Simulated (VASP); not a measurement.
The system is NbIr.

```
Ir Nb
1.0
     2.85035    0.00000    0.00000
     0.00000    2.85035    0.00000
     0.00000    0.00000    3.86100
Ir Nb
1 1
Direct
  0.00000 0.00000 0.00000
  0.50000 0.50000 0.50000
```

```yaml
Program: VASP 6.6.1
Task: relaxation of cell and atoms
Functional: PBE
Potentials_or_basis: VASP PAW PBE potentials, release 54 (Ir, Nb_sv)
Cutoff: 600 eV
k_mesh: 9 × 9 × 7
Occupations: fermi-dirac, width 0.05 eV
Spin: no spin polarisation
```

At the start: pressure 6.1 GPa; volume 15.68 Å³/atom.

Where does the relaxation end?

Over 12 steps the energy falls by 6.8 meV/atom and the volume is 16.03 Å³/atom (+2.2 %); space group P4/mmm (No. 123, to 0.05 Å).

The path:
```
step  energy change (eV)  largest force (eV/Å)  pressure (GPa)  volume (Å³)
   1              0.0000                0.0000            6.08        31.37
   2              0.0852                0.0000          -13.81        34.15
   3             -0.0135                0.0000           -0.15        32.08
   4             -0.0135                0.0000            0.05        32.06
   5             -0.0137                0.0000            0.11        32.05
   6             -0.0137                0.0000            0.11        32.05
   7             -0.0137                0.0000            0.12        32.05
   8             -0.0137                0.0000            0.09        32.05
   9             -0.0137                0.0000            0.13        32.04
  10             -0.0137                0.0000            0.15        32.05
  11             -0.0136                0.0000           -0.37        32.11
  12             -0.0137                0.0000           -0.02        32.06
```

Final structure:
```
Ir Nb
1.0
     2.86482    0.00000    0.00000
     0.00000    2.86482    0.00000
     0.00000    0.00000    3.90648
Ir Nb
1 1
Cartesian
  0.0000 0.0000 0.0000
  1.4324 1.4324 1.9532
```

Time and hardware: the PBE cell relaxation behind this (2 atoms in its input) took 98 s on one MPI rank of Intel Xeon 6975P-C (Granite Rapids). The command was `mpirun -np 1 vasp_std > vasp.out`. The host was shared with other jobs.
